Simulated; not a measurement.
# CdIn2O4, one structure, two calculations

Cell: a Materials Project structure (computed, not necessarily an observed phase), taken as it stands.

Space group Imma (No. 74); a = 6.4841, b = 6.6686, c = 9.3205 Å.

| site | Wyckoff | site symmetry | x | y | z |
| --- | --- | --- | --- | --- | --- |
| Cd | 4d | .2/m. | 0.7500 | 0.7500 | 0.2500 |
| In3 | 4e | mm2 | 0.0000 | 0.2500 | 0.1336 |
| In5 | 4b | 2/m.. | 0.0000 | 0.5000 | 0.5000 |
| O7 | 8i | .m. | 0.7309 | 0.7500 | 0.9980 |
| O9 | 8h | m.. | 0.5000 | 0.9952 | 0.2347 |

One atom of each set is listed; the run and its k-mesh use a cell of 14 atoms with edges of 6.58, 6.58, 6.58 Å.

First run. Level of theory: DFT, PBE, plane waves and PAW, scalar-relativistic, 420 eV cutoff, Γ-centred 5×5×5 k-points, Fermi–Dirac smearing 0.02 eV.

```tsv
site	V_zz (10²¹ V/m²)	η
Cd	-3.10	0.93
In3	1.40	0.38
In5	-5.00	0.42
O7	6.32	0.64
O9	7.04	0.41
```

Second run. The same atoms and settings, except that the mesh is 7×7×7 and the Fermi–Dirac smearing is 0.05 eV.

Problem. Given the first result, estimate the second.

Solution. 

```
site   V_zz     η  change of V_zz
  Cd  -3.13  0.94           -0.03
 In3   1.40  0.39            0.00
 In5  -5.02  0.42           -0.02
  O7   6.32  0.64            0.00
  O9   7.07  0.43           +0.03
```

The largest change of V_zz is on O9, from 7.04 to 7.07. In per cent, |V_zz| changes by +1 on Cd, 0 on In, 0 on O (all sites that start above 2).

Without spin–orbit coupling (the program notes it for Cd and In) the gradients can shift by some per cent, and by up to a factor of two, as the program warns. Semilocal functionals make gaps too small and can close them, so the real compound need not be a metal.

Time and hardware: of two timed runs behind this (inputs of 14 atoms), the shorter took 42 s of wall time and the longer 99 s, on one thread of Arm Neoverse V1. Launch command: `dft run input.yaml --threads 1 --pin off --max-ram 2560MiB --backend cpu --events-out ev --progress --plain --runs-dir out`. The hosts were shared, so the times are rough. The program was a development build.
